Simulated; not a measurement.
**Lattice vibrations of Ge at Γ at 22 GPa**

All numbers below come from an electronic-structure code, DFT PBE, scalar-relativistic, plane waves, PAW. Settings: 420 eV plane-wave cutoff, Γ-centred 14×14×14 mesh, fixed occupations. No spin polarisation. Phonons by linear response, acoustic sum rule imposed.

The cell, relaxed at 22 GPa:
```
Ge
1.0
     0.00000    2.67675    2.67675
     2.67675    0.00000    2.67675
     2.67675    2.67675    0.00000
Ge
2
Direct
  0.50000 0.50000 0.50000
  0.75000 0.75000 0.75000
```

The real crystal has changed phase below this pressure. The run warned that the force constants aren't converged on this k mesh, so the frequencies and all that is formed from them are rough. The bands were filled as in an insulator; under compression the gap may have closed between mesh points.

Optical modes at Γ; i marks an imaginary frequency:
| frequency (meV) | degeneracy | IR intensity of the level ((D/Å)²/amu) |
| --- | --- | --- |
| 43.5 | 3 | 0.00 |

All 3 optical modes at Γ are real: no displacement of atoms at fixed cell lowers the energy to second order. Strains and modes at other wave vectors aren't tested by this run.

Cost: 1 run of about 3.8 core-minutes, on Arm Neoverse V2 (shared hosts).